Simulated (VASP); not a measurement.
The system is TaW.

```
W Ta
1.0
     1.61413   -2.30703    0.00000
     1.61413    2.30703    0.00000
     0.00000    0.00000    4.52140
W Ta
1 1
Cartesian
  1.6141 0.0000 2.2607
  0.0000 0.0000 0.0000
```

The cell comes from a database or a generator and needn't be the stable form of this composition.

| Quantity | Value |
| --- | --- |
| Program | VASP 6.6.1 |
| Task | single point |
| Functional | PBEsol |
| Potentials or basis | VASP PAW PBE potentials, release 64 (W_sv, Ta_pv) |
| Cutoff | 520 eV |
| k mesh | 10 × 10 × 6 |
| Occupations | fermi-dirac, width 0.05 eV |
| Spin | no spin polarisation |

On this cell: pressure -4.6 GPa; largest force under 0.003 eV/Å; band gap on the k mesh none (metal or under the smearing width).

The same run follows on a disturbed copy (atoms moved at random, drawn with an rms of 0.05 Å):

```
W Ta
1.0
     1.61413   -2.30703    0.00000
     1.61413    2.30703    0.00000
     0.00000    0.00000    4.52140
W Ta
1 1
Direct
  0.50568 0.51184 0.51071
  0.00228 0.00862 0.00728
```

Q: What changes?

A: The energy (extrapolated to zero smearing) moves by +1.0 meV/atom; pressure -4.6 GPa; largest force 0.206 eV/Å; band gap on the k mesh none (metal or under the smearing width).

Forces on the atoms (eV/Å):
```
W   -0.099  0.003 -0.180
Ta   0.099 -0.003  0.180
```

Stress tensor (GPa, compression positive):
```
-4.20  0.00  0.02
 0.00 -5.23  0.00
 0.02  0.00 -4.36
```

Caveats: the PAW data sets were made with another functional, which shifts forces and pressure a little.

Of two timed runs behind this (PBEsol single point; inputs of 2 atoms), the shorter needed 46 s of wall time and the longer 1.8 min, on one MPI rank of AMD EPYC 9R45 (Zen 5). Launch command: `mpirun -np 1 vasp_std > vasp.out`. The hosts were shared, so the times are rough.
